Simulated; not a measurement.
**CaO: the effect of target pressure**

The system is CaO.

```
Ca O
1.0
     0.00000    2.40356    2.40356
     2.40356    0.00000    2.40356
     2.40356    2.40356    0.00000
Ca O
1 1
Direct
  0.00000 0.00000 0.00000
  0.50000 0.50000 0.50000
```

The cell is a database's computed one.

Alike in all runs:

| Property | Result |
| --- | --- |
| Program | unnamed code |
| Task | relaxation of cell and atoms |
| Functional | PBEsol |
| Potentials or basis | all-electron LAPW, scalar-relativistic |
| Basis error allowed | 0.001 eV/atom |
| k mesh | 10 × 10 × 10 |
| Occupations | fermi-dirac, width 0.05 eV |
| Spin | no spin polarisation |

Each run relaxes the cell or the atoms first.

Task: One run gave: relaxed volume 11.35 Å³/atom; gap on the mesh 3.36 eV. Which target pressure did it use?
A. 5 GPa
B. 30 GPa
C. 0 GPa
D. 20 GPa
E. 10 GPa

Result: B.

```csv
target pressure,relaxed volume (Å³/atom),gap on the mesh (eV)
0 GPa,13.55,3.54
5 GPa,13.02,3.52
10 GPa,12.58,3.49
20 GPa,11.89,3.42
30 GPa,11.35,3.36
```

Caveats: the volume moved by over 15 % (some runs).

A k mesh can miss the band edges.

Time and hardware: 5 timed runs behind this (PBEsol cell relaxation; inputs of 2 atoms) needed 14 to 19 s of wall time each (median 16 s), on one thread of Arm Neoverse V2. The hosts were shared, and the program was a development build.
